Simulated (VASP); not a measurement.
# MgSe (F-43m) in VASP: further runs

Runs on MgSe. Level: PBE. Tasks: single point.

Everything below comes from runs of VASP 6.6.1. Logs are shortened: lines on timing, memory, paths and dates and some standing lists are left out, and cuts for length are marked.

## 1. The crystal as given

It takes space group F-43m (No. 216, cubic). Conventional cell: a = 5.938 Å, b = 5.938 Å, c = 5.938 Å, α = 90.00°, β = 90.00°, γ = 90.00°. Around Se (site symmetry -43m) lie 4 Mg at 2.57 Å. Mg (site symmetry -43m) is surrounded by 4 Se at 2.57 Å.

The cell comes from a database or a generator and needn't be the stable form of this composition.

## 2. Single point, PBE

INCAR reads:

```
SYSTEM = MgSe
  PREC = Accurate
  ENCUT = 520
  EDIFF = 1E-6
  ISMEAR = 0
  SIGMA = 0.05
  LREAL = .False.
  LASPH = .True.
  NELM = 100
  ALGO = Normal
  ISIF = 2
  LWAVE = .False.
  LCHARG = .False.
  GGA = PE
  ADDGRID = .False.
```

KPOINTS reads:

```
Automatic mesh
0
Gamma
  2 2 2
  0 0 0
```

POSCAR reads:

```
MgSe
1.0
    0.0000000000      2.9689276942      2.9689276942
    2.9689276942      0.0000000000      2.9689276942
    2.9689276942      2.9689276942      0.0000000000
Se Mg
1 1
Direct
    0.7500000000      0.7500000000      0.7500000000
    0.0000000000      0.0000000000      0.0000000000
```

Potentials or basis: VASP PAW PBE potentials, release 64 (Se, Mg).

Launch:

```
> cat potpaw_PBE.64/Se/POTCAR potpaw_PBE.64/Mg/POTCAR > POTCAR
> mpirun -np 1 vasp_std > vasp.out
```

OUTCAR:

```text
SYSTEM = MgSe
   PREC = Accurate
   ENCUT = 520
   EDIFF = 1E-6
   ISMEAR = 0
   LREAL = .False.
   LASPH = .True.
   NELM = 100
   ISIF = 2
   GGA = PE

 Found      3 irreducible k-points:

 Following reciprocal coordinates:
            Coordinates               Weight
  0.000000  0.000000  0.000000      1.000000
  0.500000  0.000000  0.000000      4.000000
  0.500000  0.500000  0.000000      3.000000
   k-points           NKPTS =      3   k-points in BZ     NKDIM =      3   number of bands    NBANDS=      8
   number of dos      NEDOS =    301   number of ions     NIONS =      2
   total plane-waves  NPLWV =  32768
   dimension x,y,z NGX =    32 NGY =   32 NGZ =   32
   dimension x,y,z NGXF=    64 NGYF=   64 NGZF=   64
   ions per type =               1   1
   NGX,Y,Z   is equivalent  to a cutoff of  12.67, 12.67, 12.67 a.u.
   NGXF,Y,Z  is equivalent  to a cutoff of  25.34, 25.34, 25.34 a.u.
 SYSTEM =  MgSe
   PREC   = accura    normal or accurate (medium, high low for compatibility)
   ISTART =      0    job   : 0-new  1-cont  2-samecut
   ICHARG =      2    charge: 1-file 2-atom 10-const
   ISPIN  =      1    spin polarized calculation?
   LNONCOLLINEAR =      F non collinear calculations
   LSORBIT =      F    spin-orbit coupling
   LASPH  =      T    aspherical Exc in radial PAW
   ENCUT  =  520.0 eV  38.22 Ry    6.18 a.u.   7.81  7.81  7.81*2*pi/ulx,y,z
   NELM   =    100;   NELMIN=  2; NELMDL= -5     # of ELM steps
   EDIFF  = 0.1E-05   stopping-criterion for ELM
   LREAL  =      F    real-space projection
   EDIFFG = 0.1E-04   stopping-criterion for IOM
   NSW    =      0    number of steps for IOM
   IBRION =     -1    ionic relax: 0-MD 1-quasi-New 2-CG
   NFREE  =      0    steps in history (QN), initial steepest desc. (CG)
   ISIF   =      2    stress and relaxation
   ISYM   =      2    0-nonsym 1-usesym 2-fastsym
   POTIM  = 0.5000    time-step for ionic-motion
   TEBEG  =    0.0;   TEEND  =   0.0 temperature during run
   PSTRESS=    0.0 pullay stress
   NELECT =       8.0000    total number of electrons
   NUPDOWN=      -1.0000    fix difference up-down
   EMIN   =  10.00;   EMAX   =-10.00  energy-range for DOS
   EFERMI =   0.00;   METHOD = LEGACY
   ISMEAR =     0;   SIGMA  =   0.05  broadening in eV -4-tet -1-fermi 0-gaus
   EFERMI_NEDOS =   21; number of points for ismear=-14 and -15
   IALGO  =     38    algorithm
   IMIX   =      4    mixing-type and parameters
     AMIX     =   0.40;   BMIX     =  1.00
     AMIX_MAG =   1.60;   BMIX_MAG =  1.00
  volume/ion in A,a.u.               =      26.17       176.60
  Fermi-wavevector in a.u.,A,eV,Ry     =   0.875310  1.654096 10.424342  0.766168
  Thomas-Fermi vector in A             =   1.994963
   LORBIT       =      0    0 simple, 1 ext, 2 COOP (PROOUT), +10 PAW based schemes
   GGA     = PE    functional components
   LHFCALC =     F    Hartree Fock is set to
   AEXX    =    0.0000 exact exchange contribution
   IVDW    =     0    specifies the selected vdW correction
   LEPSILON=     F    determine dielectric tensor
   LRPA    =     F    only Hartree local field effects (RPA)
 non-spin polarized calculation
 Gauss-broadening in eV      SIGMA  =   0.05
  energy-cutoff  :      520.00
  volume of cell :       52.34
 maximum number of plane-waves:      1411
 NGX is ok and might be reduce to    32
   NGX = 15   NGY = 15   NGZ = 15

 number of electron       7.9999999 magnetization

 Free energy of the ion-electron system (eV)
  ---------------------------------------------------
  ext. energy  EPLUGINS =         0.00000000
  ---------------------------------------------------
  free energy    TOTEN  =        -6.66587489 eV

  energy without entropy =       -6.66587489  energy(sigma->0) =       -6.66587489

 E-fermi :   1.2247     XC(G=0):  -8.0544

 val. band max:        0.9852088212   @ k =   0.0000   0.0000   0.0000
 cond. band min:       3.5571069423   @ k =   0.0000   0.0000   0.0000
 fundamental gap:      2.5718981211
 Fermi energy:         1.2247420705

 k-point     1 :       0.0000    0.0000    0.0000
  band No.  band energies     occupation
      1     -10.5791      2.00000
      2       0.9852      2.00000
      3       0.9852      2.00000
      4       0.9852      2.00000
      5       3.5571      0.00000
      6       7.9247      0.00000
      7       7.9247      0.00000
      8       7.9247      0.00000

 k-point     2 :       0.5000    0.0000    0.0000
  band No.  band energies     occupation
      1      -9.9898      2.00000
      2      -2.3266      2.00000
      3       0.6044      2.00000
      4       0.6044      2.00000
      5       5.0765      0.00000
      6       7.7416      0.00000
      7       7.7416      0.00000
      8       9.1472      0.00000

 k-point     3 :       0.5000    0.5000    0.0000
  band No.  band energies     occupation
      1      -9.7966      2.00000
      2      -2.0521      2.00000
      3      -0.1673      2.00000
      4      -0.1673      2.00000
      5       4.2693      0.00000
      6       5.7137      0.00000
      7      11.7392      0.00000
      8      12.1734      0.00000

------------------------ aborting loop because EDIFF is reached ----------------------------------------

  FORCE on cell =-STRESS in cart. coord.  units (eV):
  Direction    XX          YY          ZZ          XY          YZ          ZX
  --------------------------------------------------------------------------------------
  -------------------------------------------------------------------------------------
  Total        1.4761786      1.4761786      1.4761786      0.0000000     -0.0000000      0.0000000
  in kB       45.1877397     45.1877397     45.1877397      0.0000000     -0.0000000      0.0000000
  external PRESSURE =      45.1877397 kB  Pullay stress =       0.0000000 kB

 VOLUME and BASIS-vectors are now :
 -----------------------------------------------------------------------------
  energy-cutoff  :      520.00
  volume of cell :       52.34
      direct lattice vectors                 reciprocal lattice vectors
     0.000000000  2.968927694  2.968927694    -0.168410972  0.168410972  0.168410972
     2.968927694  0.000000000  2.968927694     0.168410972 -0.168410972  0.168410972
     2.968927694  2.968927694  0.000000000     0.168410972  0.168410972 -0.168410972

 POSITION                                       TOTAL-FORCE (eV/Angst)
 -----------------------------------------------------------------------------------
      4.45339      4.45339      4.45339         0.000000      0.000000      0.000000
      0.00000      0.00000      0.00000        -0.000000     -0.000000     -0.000000
 -----------------------------------------------------------------------------------
    total drift:                                0.000000      0.000000      0.000000

  FREE ENERGIE OF THE ION-ELECTRON SYSTEM (eV)
  ---------------------------------------------------
  free  energy   TOTEN  =        -6.6658748868 eV

  energy  without entropy=       -6.6658748868  energy(sigma->0) =       -6.66587489
```

Wall time 2.7 s (1 thread of Intel Xeon 6975P-C (Granite Rapids), shared host); peak memory 0.16 GiB.

The run converged, but some of its settings lie outside the range that counts as converged, so its numbers aren't taken as properties of the crystal.

What came out:

```
Free energy            : -6.6659 eV
Pressure               : 4.5 GPa
Band gap on the k mesh : 2.57 eV, direct
```

Caveat: the k mesh is coarse (spacing up to 0.92 Å⁻¹), so the values aren't converged.

## 3. Single point, PBE

INCAR is that of step 2.

KPOINTS is that of step 2.

POSCAR reads:

```
MgSe
1.0
    0.0000000000      2.9689276942      2.9689276942
    2.9689276942      0.0000000000      2.9689276942
    2.9689276942      2.9689276942      0.0000000000
Se Mg
1 1
Direct
    0.7640400000      0.7256430000      0.7581020000
    0.0099630000     -0.0140250000     -0.0074410000
```

Potentials or basis: VASP PAW PBE potentials, release 64 (Se, Mg).

Launch:

```
> cat potpaw_PBE.64/Se/POTCAR potpaw_PBE.64/Mg/POTCAR > POTCAR
> mpirun -np 1 vasp_std > vasp.out
```

Run time: 3.3 s. Hardware: 1 thread of Intel Xeon 6975P-C (Granite Rapids), shared host; peak memory 0.17 GiB.

These settings aren't checked as converged: the numbers below hold their error.

Results:

| Item | Value |
| --- | --- |
| Free energy | -6.6562 eV |
| Pressure | 4.6 GPa |
| Largest force | 0.303 eV/Å |
| Band gap on the k mesh | 2.49 eV, direct |

Caveat: the k mesh is coarse (spacing up to 0.92 Å⁻¹), so the values aren't converged.
